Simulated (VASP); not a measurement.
Wanted: the native input for a VASP 6.6.1 run.

| Item | Value |
| --- | --- |
| Task | relaxation of cell and atoms |
| Functional | PBE |
| Potentials or basis | VASP PAW PBE potentials, release 64 (Mo_sv, Se) |
| Cutoff | 520 eV |
| k mesh | 4 × 4 × 4 |
| Occupations | gaussian, width 0.1 eV |
| Spin | no spin polarisation |
| Further INCAR settings | ALGO = Normal; EDIFF = 1e-06; IBRION = 2; EDIFFG = -0.01; NSW = 90; ISIF = 3 |

The structure of Mo3Se4 lies in POSCAR:

```
Mo3Se4
1.0
    4.7725000000      2.7554041600      3.7366666700
   -4.7725000000      2.7554041600      3.7366666700
    0.0000000000     -5.5108083200      3.7366666700
Mo Se
6 8
Direct
    0.2230000000      0.4129000000      0.5461000000
    0.5461000000      0.2230000000      0.4129000000
    0.4129000000      0.5461000000      0.2230000000
    0.7770000000      0.5871000000      0.4539000000
    0.4539000000      0.7770000000      0.5871000000
    0.5871000000      0.4539000000      0.7770000000
    0.3792000000      0.1274000000      0.7447000000
    0.7447000000      0.3792000000      0.1274000000
    0.1274000000      0.7447000000      0.3792000000
    0.6208000000      0.8726000000      0.2553000000
    0.2553000000      0.6208000000      0.8726000000
    0.8726000000      0.2553000000      0.6208000000
    0.2137000000      0.2137000000      0.2137000000
    0.7863000000      0.7863000000      0.7863000000
```

One way to write it, as run:

INCAR

```
PREC = Accurate ; ENCUT = 520
EDIFF = 1E-6 ; ISMEAR = 0
SIGMA = 0.1 ; LREAL = F
LASPH = T ; NELM = 120
ALGO = Normal ; ISIF = 3
LWAVE = F ; LCHARG = F
GGA = PE ; IBRION = 2
NSW = 90 ; EDIFFG = -0.01
KPAR = 4
```

KPOINTS

```
Automatic mesh
0
Gamma
  4 4 4
```

Potentials or basis: VASP PAW PBE potentials, release 64 (Mo_sv, Se).

Run with:

```bash
$ cat potpaw_PBE.64/Mo_sv/POTCAR potpaw_PBE.64/Se/POTCAR > POTCAR
$ mpirun -np 4 vasp_std > vasp.out
```

It gave:

```
Relaxed volume                         : 22.13 Å³/atom
Relaxed cell                           : a = 6.769 Å, b = 6.769 Å, c = 6.769 Å, α = 91.49°, β = 91.49°, γ = 91.49°
Space group after relaxing (to 0.05 Å) : R-3 (No. 148)
Energy gained by relaxing              : 7.2 meV/atom
Ionic steps                            : 26
Pressure after relaxing                : 0.0 GPa
Largest force after relaxing           : 0.007 eV/Å
Band gap on the k mesh                 : none (metal or under the smearing width)
```

Wall time 18 min on 4 MPI ranks on Intel(R) Xeon(R) 6975P-C (Granite Rapids), on a shared host, peak memory 0.52 GiB a rank.
